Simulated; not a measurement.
LuP: changes ranked by their effect on the pressure

```xyz
2
Lattice="0.0000 2.7619 2.7619 2.7619 0.0000 2.7619 2.7619 2.7619 0.0000" Properties=species:S:1:pos:R:3 pbc="T T T"
Lu    0.0000    0.0000    0.0000
P     2.7619    2.7619    2.7619
```

Atom numbers follow the list: Lu1, P2.

Structure from Materials Project entry mp-10192 (possibly hypothetical), not relaxed further.

All numbers below come from DFT, LDA, all-electron LAPW, scalar-relativistic.

The runs use a Γ-centred 11×11×11 k mesh, Fermi–Dirac smearing of 0.03 eV, basis error target 0.5 meV/atom, no spin polarisation.

Spin–orbit coupling is off unless a change turns it on.

In this reference run the pressure is -6.4 GPa (positive in compression). Each change below is made alone, on the same k mesh, with fractional coordinates held unless an atom is moved; x, y and z are the Cartesian axes.

Question: One change shifts the pressure by 0.0 GPa. Which?
A. volume scaled by 0.98
B. z strained by +3 % at fixed volume
C. volume scaled by 1.02
D. xy engineering shear strain of +2 %

Answer: D. The others give: volume scaled by 0.98, +1.6 GPa; volume scaled by 1.02, -1.4 GPa; z strained by +3 % at fixed volume, +0.4 GPa.

Cost: 5 timed runs behind this (inputs of 2 atoms) took 11 to 66 s of wall time each (median 19 s), on one thread of Arm Neoverse V2 (where recorded). Launch command: `dft run input.yaml --threads 1 --pin off --max-ram 2048MiB --backend cpu --events-out ev --progress --plain --runs-dir out`. Some hosts were shared, so the times are rough. The program was a development build.
